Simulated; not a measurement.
LuSb:

```
Lu Sb
1.0
     0.00000    3.03933    3.03933
     3.03933    0.00000    3.03933
     3.03933    3.03933    0.00000
Lu Sb
1 1
Direct
  0.00000 0.00000 0.00000
  0.50000 0.50000 0.50000
```

The cell is a database's computed one.

Base run:

```yaml
Program: an electronic-structure code
Functional: LDA
Potentials_or_basis: all-electron LAPW, scalar-relativistic
Cutoff: 221 eV (chosen from the basis error)
Basis_error_allowed: 0.001 eV/atom
k_mesh: 8 × 8 × 8
Occupations: fermi-dirac, width 0.05 eV
Spin: no spin polarisation
```

Its results: pressure -4.6 GPa.

**Question.** The run is repeated on the same cell with these changes: functional from LDA to r2SCAN. What comes out?

**Answer.** Pressure -0.1 GPa.

Of two timed runs behind this, the shorter needed 12 s of wall time and the longer 26 s, on one thread of Arm Neoverse V1 or Intel Xeon 6975P-C (Granite Rapids). Shared hosts; development build.
